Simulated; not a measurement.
**YN: a sublattice moved along a line**

These are results of DFT PBEsol, scalar-relativistic, plane waves, PAW, not measurements. Settings: plane waves to 420 eV, k-mesh 12×12×12 (Γ-centred), Gaussian smearing 0.03 eV. No spin polarisation. Energies are free energies at this smearing, counted from the undisturbed cell; pressure is positive in compression.

Zero of the scan (as given, not relaxed at this level; it stands at -2.1 GPa):

```
Y N
1.0
     0.00000    2.43850    2.43850
     2.43850    0.00000    2.43850
     2.43850    2.43850    0.00000
Y N
1 1
Direct
  0.00000 0.00000 0.00000
  0.50000 0.50000 0.50000
```

Every Y atom is moved by x along the Cartesian unit vector (0.707, -0.707, 0.000); the cell and all other atoms stay fixed.

| x (Å) | ΔE (meV/cell) |
| --- | --- |
| -0.1000 | 8.0 |
| -0.0500 | 1.6 |
| 0.0000 | 0.0 |
| 0.0125 | 0.1 |
| 0.0250 | 0.4 |
| 0.0375 | 0.9 |
| 0.0625 | 2.7 |
| 0.0750 | 4.1 |
| 0.0875 | 5.8 |

(1) Predict the force along x on the moved atoms (eV/Å) at each point.

Results:

(1)
```csv
x (Å),force along x on the moved atoms (eV/Å)
-0.1000,0.19
-0.0500,0.07
0.0000,0.00
0.0125,-0.01
0.0250,-0.03
0.0375,-0.05
0.0625,-0.10
0.0750,-0.12
0.0875,-0.16
```

Timing: 9 of the runs behind this (PBEsol single point; inputs of 2 atoms) took 1.6 to 9.3 s of wall time each (median 6.7 s), on one thread of Arm Neoverse V1 or Arm Neoverse V2. Launch command: `dft run input.yaml --threads 1 --pin off --max-ram 2560MiB --backend cpu --events-out ev --progress --plain --runs-dir out`. The hosts were shared with other jobs. The program was a development build.
